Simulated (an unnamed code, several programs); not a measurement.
Ca3BiN (Pm-3m) from a database of computed structures, relaxed with r2SCAN in the unnamed code (plane waves, PAW): space group Pm-3m (No. 221), cubic; conventional cell a = 4.886 Å, 23.33 Å³ an atom. Ca is surrounded by 2 N at 2.44 Å and 4 Bi at 3.45 Å; Bi is surrounded by 12 Ca at 3.45 Å; N is surrounded by 6 Ca at 2.44 Å. The cell was then scaled with its shape and fractional coordinates held. The values are computed, spin-unpolarised, and not measurements.

```
V (Å³/atom)  E (meV/atom)
     21.927         17.43
     22.627          4.16
     23.327          0.00
     24.727         14.01
```

**Question.** Pass a cubic E = c₀ + c₁u + c₂u² + c₃u³, with u = V − 23.152 Å³, through these points.

**Answer.** c₀ = 0.25, c₁ = -2.894, c₂ = 8.339, c₃ = -0.6074 (meV and Å³).

**Question.** Where is the minimum, and what bulk modulus follows?

**Answer.** dE/du = 0 at u = +0.177, so V₀ = 23.33 Å³. B = V₀ d²E/dV² = 23.33 × (2c₂ + 6c₃u) = 23.33 × 16.034 = 374 meV/Å³, and 1 meV/Å³ is 0.16022 GPa: 60 GPa. A third-order Birch-Murnaghan fit to all five points gives 23.33 Å³ and 59 GPa.

**Question.** Predict the energy and the pressure at the withheld volume, 24.027 Å³.

**Answer.** With u = +0.875: E ≈ 3.70 meV and P = −dE/dV ≈ -1.65 GPa. The run gives 3.66 meV and, from its stress, -1.64 GPa.

Cost: 5 of the runs behind this (r2SCAN single point; inputs of 5 atoms) needed 3.4 to 4.5 s of wall time each (median 3.6 s), on 2 threads of Arm Neoverse V1. Launch command: `dft run input.yaml --threads 2 --pin off --max-ram 3686MiB --backend cpu --events-out ev --progress --plain --runs-dir out`. The hosts were shared, so the times are rough. The unnamed code was a development build.
